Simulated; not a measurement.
**How far is PAW off for Sn?**

```yaml
crystal:
  lattice:
    - [-1.56925, 1.56925, 2.87624]
    - [1.56925, -1.56925, 2.87624]
    - [1.56925, 1.56925, -2.87624]
  atoms:
    - { symbol: Sn, position: [0.00000, 0.00000, 0.00000] }
```

Conventional cell: a = 3.139 Å, b = 3.139 Å, c = 5.752 Å, α = 90.00°, β = 90.00°, γ = 90.00°. Sn (atom 1) is surrounded by 4 Sn at 3.14 Å.

The cell is COD entry 1540069, as deposited and not checked against the literature; nothing was relaxed. The listed cell was then made from it by scaling, straining or moving an atom.

No spin–orbit coupling, which matters for the heavy atoms here.

Methods: DFT, r2SCAN, PAW with the program's default frozen-core files, scalar-relativistic; DFT, r2SCAN, all-electron LAPW, scalar-relativistic.

For PAW: a Γ-centred 15×15×18 k mesh, Fermi–Dirac smearing of 0.08 eV, cutoff 500 eV, no spin polarisation; the PAW files were made with PBE, and the program remakes their frozen cores for this functional; this mesh doesn't keep the crystal's whole symmetry, which leaves small spurious terms. LAPW targets a basis error of 0.25 meV/atom. The runs share mesh, smearing and spin set-up. Plane-wave (PAW) pressures include the program's estimate of the Pulay term.

Stress and pressure are positive in compression.

The cell's volume is scaled by 0.96.

PAW results:

```tsv
quantity	PAW
pressure (GPa)	-1.15
stress xx (GPa)	-0.58
stress zz (GPa)	-2.29
stress xy (GPa)	0.12
```

(1) What does LAPW (all electrons) give for the same quantities?

## Answers

(1) 
| quantity | LAPW |
| --- | --- |
| pressure (GPa) | -1.14 |
| stress xx (GPa) | -0.56 |
| stress zz (GPa) | -2.29 |
| stress xy (GPa) | 0.12 |

Run times: of two timed runs behind this, the shorter took 34 s of wall time and the longer 4.2 min, on one thread (processor not recorded). The program was a development build.
